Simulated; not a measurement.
# BiSe: the cost of one run

Program: an electronic-structure code. Level of theory: DFT PBE, scalar-relativistic, plane waves, PAW. These are calculated values, not measurements.

## 1. Starting point

The structure is trigonal, space group P-3m1 (No. 164). The conventional cell has a = 4.228 Å, b = 4.228 Å, c = 24.147 Å, α = 90.00°, β = 90.00°, γ = 120.00°. Around Bi (site symmetry 3m) lie 3 Bi at 3.01 Å. Around Bi (site symmetry 3m) lie 6 Se at 2.89 to 3.08 Å. Bi (site symmetry 3m) has 6 Se at 2.87 to 3.11 Å as nearest neighbours. Se (site symmetry 3m) is surrounded by 3 Bi at 2.89 Å. Around Se (site symmetry 3m) lie 6 Bi at 3.08 to 3.11 Å. Around Se (site symmetry 3m) lie 3 Bi at 2.87 Å.

As a file:

```xyz
12
Lattice="4.2276 0.0000 0.0000 -2.1138 3.6612 0.0000 0.0000 0.0000 24.1473" Properties=species:S:1:pos:R:3 pbc="T T T"
Bi    2.1138    1.2204   11.1944
Bi    0.0000    2.4408   12.9529
Bi    2.1138    1.2204   17.2639
Bi    0.0000    2.4408    6.8834
Bi    0.0000    0.0000   21.0665
Bi    0.0000    0.0000    3.0809
Se    0.0000    0.0000   15.7251
Se    0.0000    0.0000    8.4223
Se    2.1138    1.2204    5.0065
Se    0.0000    2.4408   19.1408
Se    2.1138    1.2204   22.5695
Se    0.0000    2.4408    1.5779
```

Source of the structure: the Materials Project (structure only).

(A quick probe on a coarse mesh, which set the mesh and smearing, is not shown.)

## 3. Relaxing cell and atoms

File input.yaml:

```yaml
crystal:
  lattice:
    - [4.2275529436, 0.0, 0.0]
    - [-2.1137764718, 3.661168245, 0.0]
    - [0.0, 0.0, 24.14733097]
  atoms:
    - { symbol: Bi, position: [0.66666667, 0.33333333, 0.4635894] }
    - { symbol: Bi, position: [0.33333333, 0.66666667, 0.5364106] }
    - { symbol: Bi, position: [0.66666667, 0.33333333, 0.71494167] }
    - { symbol: Bi, position: [0.33333333, 0.66666667, 0.28505833] }
    - { symbol: Bi, position: [0.0, 0.0, 0.87241365] }
    - { symbol: Bi, position: [0.0, 0.0, 0.12758635] }
    - { symbol: Se, position: [0.0, 0.0, 0.65121354] }
    - { symbol: Se, position: [0.0, 0.0, 0.34878646] }
    - { symbol: Se, position: [0.66666667, 0.33333333, 0.20733152] }
    - { symbol: Se, position: [0.33333333, 0.66666667, 0.79266848] }
    - { symbol: Se, position: [0.66666667, 0.33333333, 0.93465673] }
    - { symbol: Se, position: [0.33333333, 0.66666667, 0.06534327] }
basis:
  ecutwfc: 420
kpoints:
  mp_grid: { grid: [12, 12, 2] }
hamiltonian:
  xc: pbe
scf:
  occupations: { method: gaussian, width: 0.1 }
output:
  forces: true
  stress: true
  eigenvalues: true
  write_density: true
  write_potential: true
  elf: true
  volumetric_format: npy
relax:
  adjacent_minimum: "off"
  f_tol: 0.005
  max_steps: 80
  cell: { stress_tol: 0.05 }
```

On the command line:

```bash
$ dft run input.yaml --threads 4 --pin off --max-ram 10240MiB --backend cpu --events-out ev --progress --plain --runs-dir out
```

What time and memory should one allow on 4 threads of Arm Neoverse V1, shared host?

About 5.1 min, with a peak of 1.8 GiB.
